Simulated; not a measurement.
# Ta2C (P-3m1): further runs

Runs on Ta2C. Level: LDA. Tasks: single point, equation of state.

Everything below comes from runs of the program. Logs are shortened: lines on timing, memory, paths and dates and some standing lists are left out, and cuts for length are marked.

### 1 The crystal as given

Symmetry: P-3m1, No. 164, trigonal system. Conventional cell: a = 3.106 Å, b = 3.106 Å, c = 4.946 Å, α = 90.00°, β = 90.00°, γ = 120.00°. Ta (site symmetry 3m) has 3 C at 2.18 Å as nearest neighbours. Around C (site symmetry -3m) lie 6 Ta at 2.18 Å.

### 2 Single point, LDA, 12.95 Å³/atom (volume scaled by 0.94)

input.yaml reads:

```yaml
crystal:
  lattice:
    - [3.0424964951, 0.0, 0.0]
    - [-1.5212482475, 2.6348792556, 0.0]
    - [0.0, 0.0, 4.8454247282]
  atoms:
    - { symbol: Ta, position: [0.6666666667, 0.3333333333, 0.74799] }
    - { symbol: Ta, position: [0.3333333333, 0.6666666667, 0.25201] }
    - { symbol: C, position: [0.0, 0.0, 0.0] }
kpoints:
  mp_grid: { grid: [10, 10, 6] }
scf:
  occupations: { method: fermi_dirac, width: 0.05 }
hamiltonian:
  xc: lda
  pseudopotentials: { kind: all_electron, lapw: { basis_error: 0.002 } }
output:
  forces: true
  stress: true
  eigenvalues: true
```

Potentials or basis: all-electron LAPW, scalar-relativistic.

Launch:

```
dft run input.yaml --threads 2 --pin off --max-ram 6144MiB --backend cpu --events-out ev --progress --plain --runs-dir out
```

The log of the run:

```text
Warning: RAYON_NUM_THREADS=2 ignored (pool sized by the plan → 2); use --threads N
LAPW: plane waves up to 9.323 Å⁻¹, error target 2.0e-3 eV per atom; small_component_spin mean_spin; C in spheres of 0.870 Å, 6 of its electrons in bands, Dirac shells []; Ta in spheres of 1.270 Å, 43 of its electrons in bands, Dirac shells [] (how accurate: hamiltonian.pseudopotentials.lapw.basis_error, Limitations)
Engine: dft, aarch64-unknown-linux-gnu
Pseudopotentials: kind: all_electron
Pseudopotential: Ta, LAPW, valence charge 43, lapw/all_electron/scalar/gaussian/Ta, Koelling and Harmon's equation, gaussian nucleus
Pseudopotential: C, LAPW, valence charge 6, lapw/all_electron/scalar/gaussian/C, Koelling and Harmon's equation, gaussian nucleus
Functional definition: SPW92
  exchange = slater_x
  correlation = pw_c
Crystal: 3 atoms, lattice volume = 38.844 Å³
Basis set: ecut = 331.1602851886502 eV, 537 PW (Γ), exchange–correlation at level 2
Bands: 56, of which v1, the nominal top of the filled ones, is band 46 counted from 1 (45 counted from 0)
Symmetry: 12 space group operations
Space group: P-3m1 (ITA 164), of the structure as read, at distance tolerance 3.4e-5 Å
k-points: 72 of 600
Non-local potential: Ta, projectors of the file, none
Non-local potential: C, projectors of the file, none
Initial density: superposition of atomic densities (chi_scale 0.1, normalization cell, long waves kept (reshape's long-wave potential 0.04 eV rms))
Initial wavefunctions: plane waves of lowest kinetic energy (no species holds an atomic orbital)
Functional: x = slater, c = lda
iter 1 solved again at ethr=8.03e-3 eV; its pass at ethr=1.00e-1 eV (dr2=7.39e0 eV) is discarded
SCF iter   1: F=—  HF=-849672.598712 eV  |F-HF|=—  |Δ(HF+E_count)|=         —  Δρ=1.11e-1  dr2=7.39e0  ethr=8.03e-3  ⟨swp⟩=2.0  Hψ=24808  notcnv=0
preconditioner: auto → Kerker (q_TF=auto, 3.150 Å⁻¹)  [metal: Δε(μ)=0.060 eV  Ē_g=24.040 eV  σ=0.050 eV  W_gap=0.28  n_scr=22 (ndim 8)  ℏωp=43.8 eV  f_vac=0.000  D(μ)=1.28/eV (n_scr^D=8)]
SCF iter   2: F=—  HF=-849670.344965 eV  |F-HF|=—  |Δ(HF+E_count)|=    2.25e0  Δρ=3.53e-2  dr2=8.01e-1  ethr=8.03e-3  ⟨swp⟩=3.0  Hψ=12211  notcnv=0
SCF iter   3: F=—  HF=-849670.228319 eV  |F-HF|=—  |Δ(HF+E_count)|=         —  Δρ=2.43e-2  dr2=3.96e-1  ethr=8.70e-4  ⟨swp⟩=2.0  Hψ=12381  notcnv=0
the basis was enlarged: its passes take 336.1 KiB over the memory plan, 2 of 2 planned eigensolver slots
SCF iter   4: F=—  HF=-849670.176371 eV  |F-HF|=—  |Δ(HF+E_count)|=   5.19e-2  Δρ=1.02e-2  dr2=7.70e-2  ethr=4.30e-4  ⟨swp⟩=2.3  Hψ=11951  notcnv=0
iter 5 solved again at ethr=4.22e-6 eV; its pass at ethr=8.37e-5 eV (dr2=3.88e-3 eV) is discarded
SCF iter   5: F=—  HF=-849670.141145 eV  |F-HF|=—  |Δ(HF+E_count)|=   3.52e-2  Δρ=3.12e-3  dr2=3.88e-3  ethr=4.22e-6  ⟨swp⟩=2.0  Hψ=20777  notcnv=0
SCF iter   6: F=—  HF=-849670.140708 eV  |F-HF|=—  |Δ(HF+E_count)|=   4.37e-4  Δρ=1.13e-3  dr2=7.15e-4  ethr=4.22e-6  ⟨swp⟩=2.0  Hψ=11760  notcnv=0
SCF iter   7: F=—  HF=-849670.140617 eV  |F-HF|=—  |Δ(HF+E_count)|=   9.01e-5  Δρ=3.07e-4  dr2=5.06e-5  ethr=7.77e-7  ⟨swp⟩=2.0  Hψ=11760  notcnv=0
SCF iter   8: F=—  HF=-849670.140596 eV  |F-HF|=—  |Δ(HF+E_count)|=   2.10e-5  Δρ=7.53e-5  dr2=2.08e-6  ethr=5.50e-8  ⟨swp⟩=3.0  Hψ=12067  notcnv=0
SCF iter   9: F=—  HF=-849670.140596 eV  |F-HF|=—  |Δ(HF+E_count)|=   7.77e-7  Δρ=3.77e-5  dr2=5.52e-7  ethr=2.26e-9  ⟨swp⟩=2.0  Hψ=11760  notcnv=0
SCF iter  10: F=—  HF=-849670.140596 eV  |F-HF|=—  |Δ(HF+E_count)|=   7.28e-8  Δρ=1.82e-5  dr2=1.34e-7  ethr=6.00e-10  ⟨swp⟩=3.0  Hψ=12122  notcnv=0
SCF iter  11: F=-849670.140596 eV  HF=-849670.140596 eV  |F-HF|=6.98e-9  |Δ(HF+E_count)|=   4.16e-8  Δρ=4.26e-6  dr2=8.32e-9  ethr=1.45e-10  ⟨swp⟩=2.5  Hψ=11799  notcnv=0
SCF 1 converged in 11 iterations: F = -849670.140596 eV  dr2 = 8.32e-9
SCF converged after 11 iterations
Free energy (F): -849670.140596 eV
Harris-Foulkes:  -849670.140596 eV  (|F-HF|=6.98e-9)
Internal energy: -849670.133851 eV  (E = F + TS)
E sigma→0 (E₀):  -849670.137223 eV
Entropy (-TS):   -0.006744 eV (-2.248 meV/atom)
Fermi energy:    25.183941 eV
--- Per-component energies (eV) ---
  E_band       = -8541.310691
  E_kinetic    = 948096.174852
  E_xc         = -16886.062676
  E_electrostatic = -1780880.246027  (all electrons and nuclei)
  E_smearing   = -0.006744  (= −TS)
  E_closure    = 0.000000  (closes the sum)
  E_atoms      = -849636.508324  (free atoms, spherical and without spin; not in F)
  Σ components = -849670.140596   (vs F -849670.140596, Δ=0.00e0)
  Basis errors (estimates in eV, not in F): energy 7.4e-4 per atom: plane waves 7.0e-4 (3.9e-4 summed), levels above the bands 7.4e-113, relativity 1.7e-8, radial functions 4.5e-5, core shells 5.6e-7; eigenvalues (radial functions only) 1.3e-5; not estimated: angular momenta, meshes, grids; target (lapw.basis_error) 2.0e-3; muffin-tin radii C 0.870 Å, Ta 1.270 Å
--- Forces (eV/Å), atoms counted from 1 ---
  atom   1  Ta    -0.00000000    -0.00000000    -0.44529294
  atom   2  Ta     0.00000000     0.00000000     0.44529294
  atom   3  C      0.00000000     0.00000000     0.00000000
  max |Σ_I F_I| component: 1.85e-17 eV/Å
--- Stress (GPa, compression-positive) ---
       10.484552      -0.000000       0.000000
        0.000000      10.484552      -0.000000
        0.000000      -0.000000       9.932182
  P = ⅓ Tr σ = 10.3004 GPa (103.004 kbar)
--- Band table (eV; the first three rows and the last of 72) ---
  k-point 0: bands = ["-368.7648", "-368.7648", "-368.7648", "-368.7648", "-368.7526", "-368.7526", "-237.2815", "-190.8527", "-190.8527", "-190.8527", "-190.8527", "-190.8358", "-190.8358", "-190.8358", "-190.8358", "-190.8352", "-190.8352", "-42.4048", "-42.3144", "-9.5620", "-8.6945", "-8.6945", "-8.5588", "-8.5588", "-8.4750", "5.8018", "5.8097", "5.8246", "5.8268", "5.8268", "5.8441", "5.8441", "5.8516", "5.8516", "5.8588", "5.8710", "5.8737", "5.8776", "5.8776", "12.1207", "18.0788", "21.3958", "21.3958", "22.4292", "25.1278", "25.6973", "25.6973", "26.3707", "26.3707", "27.6987", "27.6987", "28.2203", "33.1111", "34.4563", "34.4563", "36.4460"]
  k-point 1: bands = ["-368.7648", "-368.7648", "-368.7648", "-368.7648", "-368.7526", "-368.7526", "-237.2815", "-190.8527", "-190.8527", "-190.8527", "-190.8527", "-190.8358", "-190.8358", "-190.8358", "-190.8358", "-190.8352", "-190.8352", "-42.3987", "-42.3205", "-9.4950", "-8.6855", "-8.6855", "-8.5679", "-8.5679", "-8.5530", "5.8006", "5.8084", "5.8237", "5.8237", "5.8283", "5.8401", "5.8401", "5.8572", "5.8572", "5.8573", "5.8712", "5.8735", "5.8794", "5.8794", "12.2537", "17.9112", "21.3230", "21.3230", "22.5339", "24.8168", "25.4262", "25.4262", "26.6919", "26.6919", "28.1309", "28.1309", "28.6492", "32.2984", "33.7295", "33.7295", "37.3926"]
  k-point 2: bands = ["-368.7648", "-368.7648", "-368.7648", "-368.7648", "-368.7526", "-368.7526", "-237.2815", "-190.8527", "-190.8527", "-190.8527", "-190.8527", "-190.8358", "-190.8358", "-190.8358", "-190.8358", "-190.8352", "-190.8352", "-42.3823", "-42.3371", "-9.3097", "-8.7602", "-8.6611", "-8.6611", "-8.5926", "-8.5926", "5.7994", "5.8054", "5.8204", "5.8204", "5.8323", "5.8323", "5.8365", "5.8528", "5.8679", "5.8679", "5.8717", "5.8730", "5.8807", "5.8807", "12.5453", "17.5420", "21.1920", "21.1920", "22.8761", "24.1876", "25.0147", "25.0147", "27.5856", "27.5856", "28.7723", "28.7723", "29.4006", "31.3021", "32.3010", "32.3010", "37.0545"]
  k-point 71: bands = ["-368.7648", "-368.7648", "-368.7648", "-368.7648", "-368.7526", "-368.7526", "-237.2815", "-190.8527", "-190.8527", "-190.8527", "-190.8527", "-190.8358", "-190.8358", "-190.8358", "-190.8358", "-190.8352", "-190.8352", "-42.3055", "-42.3054", "-9.3651", "-9.3487", "-9.1454", "-9.1028", "-8.6649", "-8.6631", "5.8222", "5.8224", "5.8311", "5.8421", "5.8438", "5.8479", "5.8479", "5.8491", "5.8501", "5.8505", "5.8538", "5.8544", "5.8677", "5.8705", "14.1700", "19.1438", "19.4204", "20.9157", "23.6291", "24.0222", "24.1145", "26.2367", "27.2752", "28.5670", "30.2539", "30.9990", "32.6902", "33.4159", "33.9066", "34.6019", "37.8427"]
```

It took 36 s on 2 threads of Arm Neoverse V1, shared host; peak memory 0.56 GiB.

What came out:

```yaml
Free_energy: -849670.1406 eV
Pressure: 10.3 GPa
Largest_force: 0.445 eV/Å
Band_gap_on_the_k_mesh: none (metal or under the smearing width)
```

### 3 Single point, LDA, 13.22 Å³/atom (volume scaled by 0.96)

Changes to input.yaml since step 2:

```diff
@@ -2,5 +2,5 @@
   lattice:
-    - [3.0424964951, 0.0, 0.0]
-    - [-1.5212482475, 2.6348792556, 0.0]
-    - [0.0, 0.0, 4.8454247282]
+    - [3.0639232327, 0.0, 0.0]
+    - [-1.5319616163, 2.6534353547, 0.0]
+    - [0.0, 0.0, 4.8795485618]
   atoms:
```

Potentials or basis: all-electron LAPW, scalar-relativistic.

Launch:

```
dft run input.yaml --threads 2 --pin off --max-ram 6144MiB --backend cpu --events-out ev --progress --plain --runs-dir out
```

Run time: 37 s. Hardware: 2 threads of Arm Neoverse V1, shared host; peak memory 0.56 GiB.

The run converged. Its results:

- Free energy: -849670.1756 eV
- Pressure: 3.4 GPa
- Largest force: 0.234 eV/Å
- Band gap on the k mesh: none (metal or under the smearing width)

### 4 Single point, LDA, 13.50 Å³/atom (volume scaled by 0.98)

Changes to input.yaml since step 3:

```diff
@@ -2,5 +2,5 @@
   lattice:
-    - [3.0639232327, 0.0, 0.0]
-    - [-1.5319616163, 2.6534353547, 0.0]
-    - [0.0, 0.0, 4.8795485618]
+    - [3.0850544055, 0.0, 0.0]
+    - [-1.5425272027, 2.6717354872, 0.0]
+    - [0.0, 0.0, 4.9132016843]
   atoms:
```

Launch:

```
dft run input.yaml --threads 2 --pin off --max-ram 6144MiB --backend cpu --events-out ev --progress --plain --runs-dir out
```

It took 36 s on 2 threads of Arm Neoverse V1, shared host; peak memory 0.56 GiB.

It converged, with:

| Quantity | Value |
| --- | --- |
| Free energy | -849670.1769 eV |
| Pressure | -2.8 GPa |
| Largest force | 0.040 eV/Å |
| Band gap on the k mesh | none (metal or under the smearing width) |

### 5 Single point, LDA, 13.77 Å³/atom

Changes to input.yaml since step 4:

```diff
@@ -2,5 +2,5 @@
   lattice:
-    - [3.0850544055, 0.0, 0.0]
-    - [-1.5425272027, 2.6717354872, 0.0]
-    - [0.0, 0.0, 4.9132016843]
+    - [3.1059, 0.0, 0.0]
+    - [-1.55295, 2.6897883016, 0.0]
+    - [0.0, 0.0, 4.9464]
   atoms:
```

Launch:

```
dft run input.yaml --threads 2 --pin off --max-ram 6144MiB --backend cpu --events-out ev --progress --plain --runs-dir out
```

It took 34 s on 2 threads of Arm Neoverse V1, shared host; peak memory 0.54 GiB.

The run converged. Its results:

| Item | Value |
| --- | --- |
| Free energy | -849670.1479 eV |
| Pressure | -8.4 GPa |
| Largest force | 0.138 eV/Å |
| Band gap on the k mesh | none (metal or under the smearing width) |

### 6 Single point, LDA, 14.05 Å³/atom (volume scaled by 1.02)

Changes to input.yaml since step 5:

```diff
@@ -2,5 +2,5 @@
   lattice:
-    - [3.1059, 0.0, 0.0]
-    - [-1.55295, 2.6897883016, 0.0]
-    - [0.0, 0.0, 4.9464]
+    - [3.1264694736, 0.0, 0.0]
+    - [-1.5632347368, 2.7076019883, 0.0]
+    - [0.0, 0.0, 4.9791585706]
   atoms:
```

Potentials or basis: all-electron LAPW, scalar-relativistic.

Launch:

```
dft run input.yaml --threads 2 --pin off --max-ram 6144MiB --backend cpu --events-out ev --progress --plain --runs-dir out
```

Wall time 34 s (2 threads of Arm Neoverse V1, shared host); peak memory 0.54 GiB.

Results (log left out):

- Free energy: -849670.0914 eV
- Pressure: -13.4 GPa
- Largest force: 0.303 eV/Å
- Band gap on the k mesh: none (metal or under the smearing width)

### 7 Single point, LDA, 14.33 Å³/atom (volume scaled by 1.04)

Changes to input.yaml since step 6:

```diff
@@ -2,5 +2,5 @@
   lattice:
-    - [3.1264694736, 0.0, 0.0]
-    - [-1.5632347368, 2.7076019883, 0.0]
-    - [0.0, 0.0, 4.9791585706]
+    - [3.1467717923, 0.0, 0.0]
+    - [-1.5733858962, 2.7251843121, 0.0]
+    - [0.0, 0.0, 5.0114916751]
   atoms:
```

Launch:

```
dft run input.yaml --threads 2 --pin off --max-ram 6144MiB --backend cpu --events-out ev --progress --plain --runs-dir out
```

Run time: 33 s. Hardware: 2 threads of Arm Neoverse V1, shared host; peak memory 0.54 GiB.

The run converged. Its results:

| Property | Result |
| --- | --- |
| Free energy | -849670.0103 eV |
| Pressure | -17.9 GPa |
| Largest force | 0.455 eV/Å |
| Band gap on the k mesh | none (metal or under the smearing width) |

### 8 Single point, LDA, 14.60 Å³/atom (volume scaled by 1.06)

Changes to input.yaml since step 7:

```diff
@@ -2,5 +2,5 @@
   lattice:
-    - [3.1467717923, 0.0, 0.0]
-    - [-1.5733858962, 2.7251843121, 0.0]
-    - [0.0, 0.0, 5.0114916751]
+    - [3.1668154652, 0.0, 0.0]
+    - [-1.5834077326, 2.7425426419, 0.0]
+    - [0.0, 0.0, 5.0434128648]
   atoms:
```

Launch:

```
dft run input.yaml --threads 2 --pin off --max-ram 6144MiB --backend cpu --events-out ev --progress --plain --runs-dir out
```

It took 33 s on 2 threads of Arm Neoverse V1, shared host; peak memory 0.54 GiB.

Results (log left out):

| Item | Value |
| --- | --- |
| Free energy | -849669.9071 eV |
| Pressure | -22.0 GPa |
| Largest force | 0.596 eV/Å |
| Band gap on the k mesh | none (metal or under the smearing width) |

### 9 Equation of state, LDA

Potentials or basis: all-electron LAPW, scalar-relativistic.

This step only gathers the single runs of the series.

Results:

```yaml
Equilibrium_volume: 13.37 Å³/atom
Bulk_modulus_at_fixed_shape_and_positions: 300 GPa
Pressure_derivative_of_the_bulk_modulus: 4.1
```

Energy against volume, from the lowest point:
| volume (Å³/atom) | energy (meV/atom) |
| --- | --- |
| 12.948 | 12.09 |
| 13.223 | 0.42 |
| 13.499 | 0.00 |
| 13.774 | 9.65 |
| 14.050 | 28.48 |
| 14.325 | 55.51 |
| 14.601 | 89.92 |

Caveat: the cell was scaled at fixed shape and fractional positions, which overstates the stiffness of a crystal with free parameters, most of all of layers and chains. The run has no spin-orbit coupling, so splittings on Ta are missing.
